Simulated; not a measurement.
Wanted: the native input for a run.

```yaml
Task: band structure
Functional: RPBE
Potentials_or_basis: built-in PAW
Cutoff: "420 eV (not typed: the program's choice for these potentials)"
k_mesh: 9 × 9 × 5
Occupations: fermi-dirac, width 0.05 eV
Spin: collinear spin, ferromagnetic start
Starting_moments: "[2.0, 0.0, 0.0] μB"
Path: "[[\"G\", \"M\", \"K\", \"G\", \"A\", \"L\", \"H\", \"A\"], [\"L\", \"M\"], [\"K\", \"H\"]]"
Points_for_each_segment_of_the_path: 14
```

VS2:

```
CELL_PARAMETERS angstrom
3.26967 0.00000 0.00000
-1.63483 2.83161 0.00000
0.00000 0.00000 5.93307
ATOMIC_POSITIONS crystal
V 0.00000 0.00000 0.00000
S 0.33333 0.66667 0.23938
S 0.66667 0.33333 0.76062
```

The cell is a database's computed one.

These files were run (other wordings do the same):

input.yaml

```yaml
crystal:
  lattice:
    - [3.2696652275, 0.0, 0.0]
    - [-1.6348326138, 2.8316131489, 0.0]
    - [0.0, 0.0, 5.93307177]
  atoms:
    - { symbol: V, position: [0.0, 0.0, 0.0], spin: 2.0 }
    - { symbol: S, position: [0.3333333333, 0.6666666667, 0.23937667] }
    - { symbol: S, position: [0.6666666667, 0.3333333333, 0.76062333] }
hamiltonian:
  xc: rpbe
  pseudopotentials: { kind: paw }
magnetization:
  spin_polarized: true
kpoints:
  mp_grid: { grid: [9, 9, 5] }
  band_path:
    path:
      - [[0.0, 0.0, 0.0], [0.5, 0.0, 0.0], [0.3333333333, 0.3333333333, 0.0], [0.0, 0.0, 0.0], [0.0, 0.0, 0.5], [0.5, 0.0, 0.5], [0.3333333333, 0.3333333333, 0.5], [0.0, 0.0, 0.5]]
      - [[0.5, 0.0, 0.5], [0.5, 0.0, 0.0]]
      - [[0.3333333333, 0.3333333333, 0.0], [0.3333333333, 0.3333333333, 0.5]]
    npoints: 14
scf:
  occupations: { method: fermi_dirac, width: 0.05 }
  n_extra_bands: 7
output:
  forces: true
  stress: true
  eigenvalues: true
  fatbands: true
  write_density: true
  write_potential: true
  elf: true
  volumetric_format: npy
```

Potentials or basis: built-in PAW.

Launch:

```console
$ dft run input.yaml --threads 2 --pin off --max-ram 5632MiB --backend cpu --events-out ev --progress --plain --runs-dir out
```

It gave:

| Quantity | Value |
| --- | --- |
| Pressure | 2.3 GPa |
| Largest force | 0.249 eV/Å |
| Band gap on the k mesh | none (metal or under the smearing width) |
| Net moment | 0.76 μB per cell |
| Absolute moment | 1.02 μB per cell |
| Site moments | V +0.71; S -0.05 μB |

Caveat: this functional lacks dispersion, which binds the layers, so the pressure and a relaxed spacing across them are unreliable; the PAW data sets come from PBE, with cores solved anew for the run's functional, which leaves a small shift of forces and pressure.

Run time: 4.9 s on 2 threads of AMD EPYC 9R14 (Zen 4), on a shared host, peak memory 0.49 GiB.
